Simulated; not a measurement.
What settings do to one calculation: Na started on a Zn site next to a F vacancy in rutile ZnF2, 11 atoms, charge −1

unnamed code (PAW, plane waves), atoms fixed. The base input:

```yaml
crystal:
  lattice:
    - [4.717118, 0.000000, 0.000000]
    - [0.000000, 4.717118, 0.000000]
    - [0.000000, 0.000000, 6.257242]
  atoms:
    - { symbol: Zn, position: [0.000065, 0.001123, 0.999086], spin: 0.125 }
    - { symbol: Zn, position: [0.002656, 0.998930, 0.495495], spin: 0.125 }
    - { symbol: Zn, position: [0.504093, 0.500390, 0.749105] }
    - { symbol: Na, position: [0.498382, 0.492732, 0.246869], spin: 0.125 }
    - { symbol: F, position: [0.301102, 0.303015, 0.999972], spin: 0.125 }
    - { symbol: F, position: [0.304353, 0.301420, 0.502206], spin: 0.125 }
    - { symbol: F, position: [0.695682, 0.699626, 0.006920], spin: 0.125 }
    - { symbol: F, position: [0.696725, 0.698513, 0.500432], spin: 0.125 }
    - { symbol: F, position: [0.201055, 0.807536, 0.753254] }
    - { symbol: F, position: [0.800589, 0.192352, 0.252593], spin: 0.125 }
    - { symbol: F, position: [0.807688, 0.200900, 0.753040] }
kpoints:
  mp_grid: { grid: [2, 2, 2], shift: [0.5, 0.5, 0.5] }
hamiltonian:
  xc: pbesol
total_charge: -1
magnetization:
  spin_polarized: true
scf:
  occupations: { method: fermi_dirac, width: 0.01 }
output:
  forces: true
  eigenvalues: true
  populations: true
  charged_corrections: { epsilon: 9 }
```

Command:

```sh
dft run in.yaml --threads 8 --pin off --max-ram 13300MiB --runs-dir r --events-out ev --progress --plain
```

It converged in 14 iterations and 3.9 s of wall time on 8 threads of a Neoverse-N1 processor, on a host shared with other runs; peak host memory 0.58 GiB; largest force component 1.10 eV/Å. The cutoff was the default, 420 eV. The base isn't a converged reference: it has few k points, and its atoms are unrelaxed. Each run below changes the keys shown and caps the iterations.

| run | changed | ending | iterations | free energy less the base (meV per atom) | rms change of forces (eV/Å) | change of pressure (GPa) | wall time (s, shared host) |
| --- | --- | --- | --- | --- | --- | --- | --- |
| 1 | mixing algorithm linear, max_iter 90 | refused | – | – | – | – | – |
| 2 | occupations methfessel_paxton, n_extra_bands 1, max_iter 90 | converged | 17 | 0.0 | 0.000 | – | 3.7 CPU |
| 3 | mixing beta 1.5, accuracy low, max_iter 80 | refused | – | – | – | – | – |
| 4 | mixing algorithm anderson, max_iter 50 | converged | 18 | 0.0 | 0.000 | – | 4.3 CPU |
| 5 | dispersion rvv10, xc_grid 3 (2 is the default), max_iter 70 | refused | – | – | – | – | – |
| 6 | ecutrho_ratio 3, width 0.5 eV, max_iter 100 | converged | 19 | -57.0 | 0.041 | – | 4.4 CPU |
| 7 | ecutrho_ratio 1, max_iter 60 | converged | 15 | -495.8 | 0.314 | – | 3.8 CPU |
| 8 | xc rpbe, max_iter 90, k points a 2×2×1 mesh centred on Γ | converged | 17 | other zero | 0.190 | – | 2.5 CPU |
| 9 | width 0.1 eV, max_iter 70, k points a 1×1×2 mesh centred on Γ, total_charge 1 | converged | 34 | other zero | 1.125 | – | 3 CPU |
| 10 | occupations cold, max_iter 70 | converged | 14 | 0.0 | 0.000 | – | 3.6 CPU |

«Other zero»: another functional, charge or dispersion term moves the zero of energy, so the difference says nothing of accuracy.

Task: Which changes leave the result alone, and which of the same physical model moves the forces most?

Result: The forces move by under 0.002 eV/Å in runs 2, 4, 10. Run 7 (ecutrho_ratio 1, max_iter 60) moves them most among the runs with the same functional, charge and dispersion term, by 0.314 eV/Å.

Task: Why did some runs give no result?

Result: - run 1: YAML parse error: error: line 28 column 24: unknown variant `linear`, expected one of auto, anderson, broyden, msr1
- run 3: invalid value for `scf.mixing.beta`: must be finite and in (0, 1]; got 1.5
- run 5: inconsistent input (hamiltonian.dispersion, hamiltonian.xc): `dispersion: rvv10` has no transferable b for PBE exchange — Sabatini et al. (2013) fitted b=6.3 to rPW86, and the PBE refits of Peng & Perdew (2017) are task-dependent (b=6.6 S22 / b=10.0 layered). …
